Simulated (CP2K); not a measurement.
Crystal: CuO (Tenorite).

```
CELL_PARAMETERS angstrom
2.90048 0.00000 0.00000
0.88113 2.76341 0.00000
-0.68631 -0.50152 5.05787
ATOMIC_POSITIONS crystal
Cu 0.50000 0.00000 0.50000
Cu 0.00000 0.50000 0.00000
O 0.41840 0.58160 0.75000
O 0.58160 0.41840 0.25000
```

Program: CP2K 2026.2. Alike in all runs: task band structure; no spin polarisation; cell as given; k mesh 10 × 10 × 5.

Problem. Order these runs on this cell by their pressure, lowest first.
A. level LDA; potentials or basis GTH_POTENTIALS Cu GTH-PADE-q11, O GTH-PADE-q6; TZVP-MOLOPT-PBE-GTH basis; smearing fermi-dirac 0.05 eV; EPS_DEFAULT 1.0E-9; points a segment of the path (NPOINTS) 6; bands added on the path 4
B. level PBEsol; potentials or basis POTENTIAL_UZH Cu GTH-PBE-q11, O GTH-PBE-q6; TZVP-MOLOPT-PBE-GTH basis; smearing fermi-dirac 0.01 eV; EPS_DEFAULT 1.0E-10; points a segment of the path (NPOINTS) 6; bands added on the path 6
C. level PBE; potentials or basis POTENTIAL_UZH Cu GTH-PBE-q11, O GTH-PBE-q6; TZVP-MOLOPT-PBE-GTH basis; smearing fermi-dirac 0.05 eV; EPS_DEFAULT 1.0E-10; points a segment of the path (NPOINTS) 10; bands added on the path 6

Solution. A (-6.1 GPa), B (1.1 GPa), C (8.9 GPa).

Caveats: the basis of atomic orbitals isn't converged, which shifts pressures, moduli and gaps; the run has no spin polarisation; the potentials were made for another functional, which shifts forces and pressure (some runs).

Not every run made on this cell is shown here.

Wall times with 4 atoms in the input: LDA band structure, 2.4 min; PBEsol band structure, 3 min; PBE band structure, 3.1 min. They ran on 2 threads of Arm Neoverse V1. Launch command: `OMP_NUM_THREADS=2 cp2k.psmp -i cuo_bands.inp -o cuo_bands.out`. The times give a sense of scale, and aren't a controlled comparison. The hosts were shared, so the times are rough.
